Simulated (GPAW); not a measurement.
# AgBr (Fm-3m) in GPAW: settings compared

Aim: see how the results for AgBr move with the level of theory and the settings. Levels: PBE+D3(BJ), PBEsol+D3. Tasks: equation of state.

All numbers are computed with GPAW 26.7.0; they aren't measurements. Logs are shortened: lines on timing, memory, paths and dates and some standing lists are left out, and cuts for length are marked. The log counts tension as positive stress, the text compression.

**1. The structure**

Symmetry: Fm-3m, No. 225, cubic system. The conventional cell has a = 5.740 Å, b = 5.740 Å, c = 5.740 Å, α = 90.00°, β = 90.00°, γ = 90.00°. Around Ag (site symmetry m-3m) lie 6 Br at 2.87 Å. Br (site symmetry m-3m) is surrounded by 6 Ag at 2.87 Å.

**2. Equation of state, PBE+D3(BJ)**

The input, run.py:

```python
from ase import Atoms
from ase.calculators.mixing import SumCalculator
from ase.eos import EquationOfState
from ase.io import Trajectory
from ase.units import GPa
from dftd3.ase import DFTD3
from gpaw import GPAW, PW

atoms = Atoms(['Ag', 'Br'],
              cell=[[0.0, 2.87015, 2.87015],
                    [2.87015, 0.0, 2.87015],
                    [2.87015, 2.87015, 0.0]],
              scaled_positions=[[0.0, 0.0, 0.0],
                                [0.5, 0.5, 0.5]],
              pbc=True)

traj = Trajectory('eos.traj', 'w')
volumes, energies = [], []
for x in [0.94, 0.96, 0.98, 1.0, 1.02, 1.04, 1.06]:
    a = atoms.copy()
    a.set_cell(atoms.cell * x**(1 / 3), scale_atoms=True)
    calc = GPAW(mode=PW(600),
                xc='PBE',
                kpts={'size': (7, 7, 7), 'gamma': True},
                occupations={'name': 'fermi-dirac', 'width': 0.05},
                nbands=23,
                convergence={'density': 1e-05, 'energy': 1e-05},
                maxiter=150,
                txt=f'eos-{x:.2f}.txt')
    a.calc = SumCalculator([calc, DFTD3(method='pbe', damping='d3bj')])
    energies.append(a.get_potential_energy())
    volumes.append(a.get_volume())
    p = -a.get_stress()[:3].mean() / GPa
    calc.write(f'eos-{x:.2f}.gpw')
    traj.write(a)
    print(f'{x:.2f} {volumes[-1]:10.4f} A^3 {energies[-1]:14.6f} eV {p:9.3f} GPa', flush=True)

v0, e0, B = EquationOfState(volumes, energies, eos='birchmurnaghan').fit()
print(f'V0 = {v0:.4f} A^3, E0 = {e0:.6f} eV, B0 = {B / GPa:.2f} GPa')
```

Potentials or basis: GPAW PAW data sets (gpaw-data 1.2.1), pw.

On the command line:

```bash
> OMP_NUM_THREADS=1 python run.py
```

Standard output:

```text
__  _  _
 | _ |_)|_||  |
 |__||  | ||/\| - 26.7.0

Input parameters:
  mode=PW(ecut=600.0),
  convergence={'density': 1e-05, 'energy': 1e-05},
  kpts=MonkhorstPack(size=(7, 7, 7), gamma=True),
  maxiter=150,
  nbands=23,
  occupations=Occupations(name='fermi-dirac', width=0.05),
  xc=XC(name='PBE')

Diagonalizing LCAO Hamiltonian
Converting LCAO to pw mode

                Br

       Ag

Atoms  # Å, Bohr magnetons
|   | symbol |        x |        y |        z |    initial magnetic moments |
|---|--------|----------|----------|----------|-----------------------------|
| 0 |     Ag | 0.000000 | 0.000000 | 0.000000 | ( 0.0000,  0.0000,  0.0000) |
| 1 |     Br | 2.831359 | 2.831359 | 2.831359 | ( 0.0000,  0.0000,  0.0000) |

Unit cell  # Å
| periodic |        x |        y |        z |  lengths |    angles |
|----------|----------|----------|----------|----------|-----------|
|      yes | 0.000000 | 2.831359 | 2.831359 | 4.004147 | 60.000000 |
|      yes | 2.831359 | 0.000000 | 2.831359 | 4.004147 | 60.000000 |
|      yes | 2.831359 | 2.831359 | 0.000000 | 4.004147 | 60.000000 |

Number of symmetries: 48
Symmetry operations  # r_c * U_cc + t_c -> r_c
|    | kind |            matrix            |
|----|------|------------------------------|
|  0 |  σ   |  1, 0, 0,  1, 0,-1,  1,-1, 0 |
|  1 |  C2  |  1, 0, 0,  1,-1, 0,  1, 0,-1 |
|  2 |  E   |  1, 0, 0,  0, 1, 0,  0, 0, 1 |
|  3 |  σ   |  1, 0, 0,  0, 0, 1,  0, 1, 0 |
|  4 |  C4  |  1, 0,-1,  1, 0, 0,  1,-1, 0 |
|  5 |  S6  |  1, 0,-1,  1,-1, 0,  1, 0, 0 |
|  6 |  σ   |  1, 0,-1,  0, 1,-1,  0, 0,-1 |
|  7 |  C3  |  1, 0,-1,  0, 0,-1,  0, 1,-1 |
|  8 |  S6  |  1,-1, 0,  1, 0, 0,  1, 0,-1 |
|  9 |  C4  |  1,-1, 0,  1, 0,-1,  1, 0, 0 |
| 10 |  C3  |  1,-1, 0,  0,-1, 1,  0,-1, 0 |
| 11 |  σ   |  1,-1, 0,  0,-1, 0,  0,-1, 1 |
| 12 |  σ   |  0, 1, 0,  1, 0, 0,  0, 0, 1 |
| 13 |  C4  |  0, 1, 0,  0, 1,-1, -1, 1, 0 |
| 14 |  C3  |  0, 1, 0,  0, 0, 1,  1, 0, 0 |
| 15 |  S6  |  0, 1, 0, -1, 1, 0,  0, 1,-1 |
| 16 |  C2  |  0, 1,-1,  1, 0,-1,  0, 0,-1 |
| 17 |  σ   |  0, 1,-1,  0, 1, 0, -1, 1, 0 |
| 18 |  S4  |  0, 1,-1,  0, 0,-1,  1, 0,-1 |
| 19 |  C4  |  0, 1,-1, -1, 1, 0,  0, 1, 0 |
| 20 |  C3  |  0, 0, 1,  1, 0, 0,  0, 1, 0 |
| 21 |  σ   |  0, 0, 1,  0, 1, 0,  1, 0, 0 |
| 22 |  S6  |  0, 0, 1,  0,-1, 1, -1, 0, 1 |
| 23 |  C4  |  0, 0, 1, -1, 0, 1,  0,-1, 1 |
| 24 |  S4  |  0, 0,-1,  1, 0,-1,  0, 1,-1 |
| 25 |  C3  |  0, 0,-1,  0, 1,-1,  1, 0,-1 |
| 26 |  C2  |  0, 0,-1,  0,-1, 0, -1, 0, 0 |
| 27 |  S6  |  0, 0,-1, -1, 0, 0,  0,-1, 0 |
| 28 |  S4  |  0,-1, 1,  1,-1, 0,  0,-1, 0 |
| 29 |  C4  |  0,-1, 1,  0, 0, 1, -1, 0, 1 |
| 30 |  C2  |  0,-1, 1,  0,-1, 0,  1,-1, 0 |
| 31 |  σ   |  0,-1, 1, -1, 0, 1,  0, 0, 1 |
| 32 |  C3  |  0,-1, 0,  1,-1, 0,  0,-1, 1 |
| 33 |  S6  |  0,-1, 0,  0, 0,-1, -1, 0, 0 |
| 34 |  S4  |  0,-1, 0,  0,-1, 1,  1,-1, 0 |
| 35 |  C2  |  0,-1, 0, -1, 0, 0,  0, 0,-1 |
| 36 |  C2  | -1, 1, 0,  0, 1, 0,  0, 1,-1 |
| 37 |  S6  | -1, 1, 0,  0, 1,-1,  0, 1, 0 |
| 38 |  S4  | -1, 1, 0, -1, 0, 1, -1, 0, 0 |
| 39 |  C3  | -1, 1, 0, -1, 0, 0, -1, 0, 1 |
| 40 |  S6  | -1, 0, 1,  0, 0, 1,  0,-1, 1 |
| 41 |  C2  | -1, 0, 1,  0,-1, 1,  0, 0, 1 |
| 42 |  C3  | -1, 0, 1, -1, 1, 0, -1, 0, 0 |
| 43 |  S4  | -1, 0, 1, -1, 0, 0, -1, 1, 0 |
| 44 |  C2  | -1, 0, 0,  0, 0,-1,  0,-1, 0 |
| 45 |  i   | -1, 0, 0,  0,-1, 0,  0, 0,-1 |
| 46 |  σ   | -1, 0, 0, -1, 1, 0, -1, 0, 1 |
| 47 |  C2  | -1, 0, 0, -1, 0, 1, -1, 1, 0 |

BZ-sampling:
  Number of BZ points: 343
  Number of IBZ points: 20

  Monkhorst-Pack size: [7, 7, 7]
  Monkhorst-Pack shift: [0, 0, 0]

K-points  # in reciprocal-cell coordinates
|     |                                coordinates |     weight |
|-----|--------------------------------------------|------------|
|   0 | (  0.00000000,   0.00000000,   0.00000000) | 0.00291545 |
|   1 | (  0.14285714,   0.14285714,   0.00000000) | 0.01749271 |
|   2 | (  0.14285714,   0.14285714,   0.14285714) | 0.02332362 |
|   3 | (  0.28571429,   0.14285714,   0.14285714) | 0.03498542 |
|   4 | (  0.28571429,   0.28571429,   0.00000000) | 0.01749271 |
|   5 | (  0.28571429,   0.28571429,   0.14285714) | 0.06997085 |
|   6 | (  0.28571429,   0.28571429,   0.28571429) | 0.02332362 |
|   7 | (  0.42857143,  -0.28571429,  -0.28571429) | 0.03498542 |
|   8 | (  0.42857143,   0.28571429,  -0.42857143) | 0.13994169 |
|   9 | (  0.42857143,   0.28571429,  -0.28571429) | 0.06997085 |
| ... |                                            |            |
|  19 | (  0.42857143,   0.42857143,   0.42857143) | 0.02332362 |

Plane wave coefficients: 1532
Cutoff: 600.0 eV

Spin-components: 1 (collinear spins)
Bands:           23
Projectors:      11
Spin-degeneracy: 2
Datatype:        complex128

Parallelization:
  kpt:    1
  domain: 1
  band:   1

Density:
  Valence electrons: 24.0
  Components: 1
  Grid points: [24 24 24]
  Charge: 0.0  # |e|

Potential:
  Grid points: [24 24 24]

species:
  Ag:
    name:    Silver
    Z:       47.0
    valence: 17
    core:    30
    charge:  0.0  # [|e|]
    compensation charges:
      type: gauss
      rc: 0.40  # [Å]
      lmax: 2
    cutoffs:
      filter: 2.35  # [Å]
      core: 2.19  # [Å]
    projectors
    | kind |    occ | energy [eV] | rcut [Å] |
    |------|--------|-------------|----------|
    |   5s |  1.000 |      -4.401 |    1.286 |
    |   4p |  6.000 |     -58.577 |    1.328 |
    |   5p |  0.000 |      -0.738 |    1.328 |
    |   4d | 10.000 |      -7.446 |    1.180 |
    |    s |        |      22.811 |    1.286 |
    |    d |        |      19.766 |    1.180 |

    Using partial waves for Ag as LCAO basis

  Br:
    name:    Bromine
    Z:       35.0
    valence: 7
    core:    28
    charge:  0.0  # [|e|]
    compensation charges:
      type: gauss
      rc: 0.35  # [Å]
      lmax: 2
    cutoffs:
      filter: 1.98  # [Å]
      core: 2.38  # [Å]
    projectors
    | kind |    occ | energy [eV] | rcut [Å] |
    |------|--------|-------------|----------|
    |   4s |  2.000 |     -20.121 |    1.111 |
    |   4p |  5.000 |      -7.861 |    1.111 |
    |    s |        |       7.091 |    1.111 |
    |    p |        |      19.351 |    1.111 |
    |    d |        |       0.000 |    1.111 |

    Using partial waves for Br as LCAO basis

Reference energy: -215500.074083  # eV

eigensolver:
  PPCG
  Converge bands: occupied
  niter=2

density mixing:
  MSR1-Mixer
  Pratt-step length: 0.05
  Maximum mixing coefficient: 0.75
  Old densities: 10
  SVD Regularization: 0.005
  Good broyden scale: 1.0
  Trust region scale: 1.0
  Backstep threshold: 4.0
  History deletion threshold: 6.0
  Fourier metric: weight=20.0, sigma=0.015

occupation numbers:
  Fermi-Dirac:
    width: 0.0500  # eV

poisson solver:
  ecut: 4800.0  # eV

xc functional:
  name: PBE with 2 nearest neighbor stencil

convergence criteria:
- Maximum integral of absolute [dens]ity change: 1e-05 electrons / valence electron
- Maximum [total energy] change in last 3 cyles: 1e-05 eV / valence electron
- Maximum integral of absolute [eigenst]ate change: 4e-08 eV^2 / valence electron
maximum number of iterations: 150

SCF iterations
|iter     | |      energy | eigst |  dens |
|---------|-|-------------|-------|-------|
|iter:   1| |   -5.138503 | -0.77 |       |
|iter:   2| |   -5.115634 | -3.10 | -1.62 |
|iter:   3| |   -5.040599 | -2.66 | -1.66 |
|iter:   4| |   -5.040267 | -3.99 | -2.10 |
|iter:   5| |   -5.040334 | -4.51 | -2.51 |
|iter:   6| |   -5.040368c| -5.83 | -3.18 |
|iter:   7| |   -5.040373c| -7.00 | -3.77 |
|iter:   8| |   -5.040373c| -7.83c| -4.98 |
|iter:   9| |   -5.040373c| -8.72c| -5.49c|

Converged in 9 steps
Energy contributions relative to reference atoms: (reference = -215500.074083)

Energy contributions:
  Kinetic:          14.684904
  Coulomb:         -13.578605
  Zero:              0.023688
  External:          0.000000
  Xc:               -6.170349
  Entropy:          -0.000020
  Spinorbit:         0.000000
  ----------------------------
  Free energy:      -5.040383
  Extrapolated:     -5.040373

dipole moment: (-17.305964, -17.305964, -17.305964)  # |e|*Ang

Fermi level: 5.085
Eigenvalues  # (at kpt = [0.000, 0.000, 0.000])
| band index |      eig [eV] | occ [0-2] |
|------------|---------------|-----------|
|          0 |       -49.086 |     2.000 |
|        ... |               |           |
|          4 |         1.727 |     2.000 |
|          5 |         1.727 |     2.000 |
|          6 |         1.727 |     2.000 |
|          7 |         1.730 |     2.000 |
|          8 |         1.730 |     2.000 |
|          9 |         2.598 |     2.000 |
[... 8 lines left out ...]
|         18 |        16.730 |     0.000 |
|         19 |        16.730 |     0.000 |
|        ... |               |           |
|         22 |        22.637 |     0.000 |

Gap: 0.731 eV
Transition (v -> c):
  (s=0, k=19, n=11, [0.43, 0.43, 0.43]) -> (s=0, k=0, n=12, [0.00, 0.00, 0.00])
Direct/indirect transitions are different
Direct gap: 2.763 eV
Transition at: (s=0, k=0, n=11, [0.00, 0.00, 0.00])

Stress tensor  # eV/Ang^3
|         x |         y |         z |
|-----------|-----------|-----------|
| -0.030251 | -0.000000 |  0.000000 |
| -0.000000 | -0.030251 |  0.000000 |
|  0.000000 |  0.000000 | -0.030251 |

# Writing to eos-0.96.gpw (mode='')
```

It took 1.7 min on 1 thread of Arm Neoverse V1, shared host; peak memory 0.24 GiB.

Results:

* Equilibrium volume: 23.62 Å³/atom
* Bulk modulus: 47 GPa
* Pressure derivative of the bulk modulus: 5.3

Energy against volume, from the lowest point:
| volume (Å³/atom) | energy (meV/atom) |
| --- | --- |
| 22.225 | 13.85 |
| 22.698 | 5.81 |
| 23.171 | 1.33 |
| 23.644 | 0.00 |
| 24.116 | 1.45 |
| 24.589 | 5.33 |
| 25.062 | 11.36 |

(Part 1 of 2 ends here.)
